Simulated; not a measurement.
A crystal relaxed with r2SCAN+rVV10 has space group I-42m (No. 121) and a = 5.517 Å, c = 10.790 Å.

```tsv
atom	site	x	y	z
Cu	4c	0.5000	0.0000	0.0000
Xx	2a	0.0000	0.0000	0.0000
Se	8i	0.2433	0.7567	0.1306
```

r2SCAN gives an indirect gap of 1.40 eV, from X to M; the least direct gap is 1.60 eV at X. The HSE06 gap is indirect, 1.96 eV (X to M), below the direct gap of 2.17 eV at X. Meshes: r2SCAN 6×6×6, HSE06 4×4×4.

Question: Which element is Xx?
A. Cr
B. W
C. Mo

Answer: B. Xx is W: Cu2WSe4 (I-42m) from a database structure. Around Cu lie 4 Se at 2.41 Å and 2 W at 2.76 Å; around W lie 4 Se at 2.36 Å and 4 Cu at 2.76 Å; around Se lie 1 W at 2.36 Å and 2 Cu at 2.41 Å.

No spin polarisation and no zero-point or thermal motion.

Spin-orbit coupling is left out, which matters wherever the heavy atoms make up the band edges.

The meshes of the hybrids are coarse, so their gaps aren't converged to the digits shown.

Time and hardware: 6 timed runs behind this (inputs of 7 atoms) took 26 s to 4.3 min of wall time each (median 1.8 min), on 4 threads of Arm Neoverse V1. The hosts were shared, and the program was a development build.
